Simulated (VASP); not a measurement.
Input of a VASP 6.6.1 run:

Contents of INCAR:

```
SYSTEM = DyAs
  PREC = Accurate
  ENCUT = 520
  EDIFF = 1E-7
  ISMEAR = -1
  SIGMA = 0.05
  LREAL = .FALSE.
  LASPH = .TRUE.
  NELM = 120
  ALGO = Normal
  ISIF = 2
  LWAVE = .FALSE.
  LCHARG = .FALSE.
  ISPIN = 2
  MAGMOM = 5 0
  LORBIT = 11
  LMAXMIX = 6
  GGA = PE
  NBANDS = 24
```

The input KPOINTS:

```
regular mesh
0
G
  8 8 8
  0 0 0
```

The input POSCAR:

```
DyAs
1.0
    0.0000000000      2.8900000000      2.8900000000
    2.8900000000      0.0000000000      2.8900000000
    2.8900000000      2.8900000000      0.0000000000
Dy As
1 1
Direct
    0.0000000000      0.0000000000      0.0000000000
    0.5000000000      0.5000000000      0.5000000000
```

Potentials or basis: VASP PAW PBE potentials, release 64 (Dy, As).

The run is started by

```console
$ cat potpaw_PBE.64/Dy/POTCAR potpaw_PBE.64/As/POTCAR > POTCAR
$ mpirun -np 1 vasp_std > vasp.out
```

(1) What does it give for the net moment?

(2) What does it give for the band gap on the k mesh?

(3) Predict the site moments.

(4) What does it give for the pressure?

## Answers

(1) 4.84 μB per cell.

(2) none (metal or under the smearing width).

(3) Dy +4.72; As -0.01 μB.

(4) 2.8 GPa.

Caveat: the magnetic or orbital state may not be the lowest; spin-orbit coupling is left out, which moves the levels of the heavy elements; without U or exact exchange the f levels are misplaced, which can close gaps and shift moments and volumes.

The PBE single point behind this (2 atoms in its input) needed 3.8 min of wall time on one MPI rank of Intel Xeon Platinum 8488C (Sapphire Rapids). The host was shared with other jobs, which can slow a run.
